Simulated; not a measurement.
## LaSF: energy above given cell and pressure as volume ratio varies

Results calculated with an electronic-structure code, not measured. Plane-wave density functional theory, PAW datasets, Gaussian smearing 0.05 eV: equation of state, the given cell scaled in volume with shape and atoms relaxed at each volume.

The cell before it is scaled or strained (space group P4/nmm, No. 129):
```
LaSF
1.0
      4.0538     0.0000     0.0000
      0.0000     4.0538     0.0000
      0.0000     0.0000     6.9737
La S F
2 2 2
Direct
  0.50000 0.00000 0.22990
  0.00000 0.50000 0.77010
  0.50000 0.00000 0.65160
  0.00000 0.50000 0.34840
  0.00000 0.00000 0.00000
  0.50000 0.50000 0.00000
```

Settings of every row: paw set soft_2; functional r2SCAN; spin treatment none; moment partition spheres; spin axis none; wave cutoff 500 eV; k mesh 6x6x4; symmetry use detected.

Atom hubbard u: 0 on all atoms.

| row | volume ratio | V (Å³/atom) | energy above given cell (meV per atom) | pressure (GPa) |
| --- | --- | --- | --- | --- |
| 1 | 0.96 | 18.336 | 10.1 | 4.397 |
| 2 | 0.98 | 18.718 | ? | ? |
| 3 | 1 | 19.1 | 0 | 0.002 |
| 4 | 1.02 | 19.482 | 2.28 | -1.876 |
| 5 | 1.04 | 19.864 | 8.77 | -3.548 |
| 6 | 1.07 | 20.437 | 25.5 | -5.751 |

Question: what energy above given cell and pressure should row 2 give?

Worked fit of energy above given cell. Take u = (V_r/V)^(2/3) − 1 with V_r = 19.482 Å³ an atom, which is twice the finite (Eulerian) strain; such expansions in the strain, on which the Birch-Murnaghan equation of state is built, carry the rest volume and the bulk modulus. The shown rows have u = 0.04124, 0.01329, 0, -0.01286, -0.0314. Least squares give energy above given cell = 2.27 − 338.32 × u + 12801.6 × u² meV per atom; a straight line predicts inner rows, each left out in turn, worse (root mean square 8.1 against 0.045 meV per atom). The rows lie off it by 0.01, -0.03, 0.01, 0.03, -0.02. Its lowest point lies at u = 0.0132, or V = 19.1 Å³ an atom, and the curvature there gives the bulk modulus with shape and atoms relaxed, B = (4/9)(1 + u)² E″(u)/V = 98 GPa. The withheld row has u = 0.02703, so the fit gives 2.27 − 338.32 × (0.02703) + 12801.6 × (0.02703)² = 2.48 meV per atom.

The calculation gave 2.43 meV per atom. The fit lies 0.05 meV per atom (2.1 % of the value, 0.2 % of the column's range) above it; its largest miss of a shown row is 0.03 meV per atom.

Worked fit of pressure. Take u = (V_r/V)^(2/3) − 1 with V_r = 19.482 Å³ an atom, which is twice the finite (Eulerian) strain; such expansions in the strain, on which the Birch-Murnaghan equation of state is built, carry the rest volume and the bulk modulus. The shown rows have u = 0.04124, 0.01329, 0, -0.01286, -0.0314. Least squares give pressure = −1.872 + 135.809 × u + 392.61 × u² GPa; a straight line predicts inner rows, each left out in turn, worse (root mean square 0.25 against 0.0061 GPa). The rows lie off it by 0.001, 0.000, -0.004, 0.006, -0.002 (root mean square 0.0034 GPa). The pressure vanishes at u = 0.0133, or V = 19.1 Å³ an atom, and there the bulk modulus with shape and atoms relaxed is B = −V dP/dV = (2/3)(1 + u) dP/du = 98.8 GPa. The withheld row has u = 0.02703, so the fit gives −1.872 + 135.809 × (0.02703) + 392.61 × (0.02703)² = 2.086 GPa.

The calculation gave 2.079 GPa. The fit lies 0.007 GPa (0.069 % of the column's range) above it; its largest miss of a shown row is 0.006 GPa.

Wall-clock times with 6 atoms in the input, where recorded: r2SCAN fixed-volume relaxation (5 runs), 9.6 to 20 s each; r2SCAN single point, 25 s. They ran on 4 threads of Arm Neoverse V1. Launch command: `dft run input.yaml --threads 4 --pin off --max-ram 8192MiB --backend cpu --events-out ev --progress --plain --runs-dir out`. The times give a sense of scale, and aren't a controlled comparison. The hosts were shared with other jobs. The program was a development build.
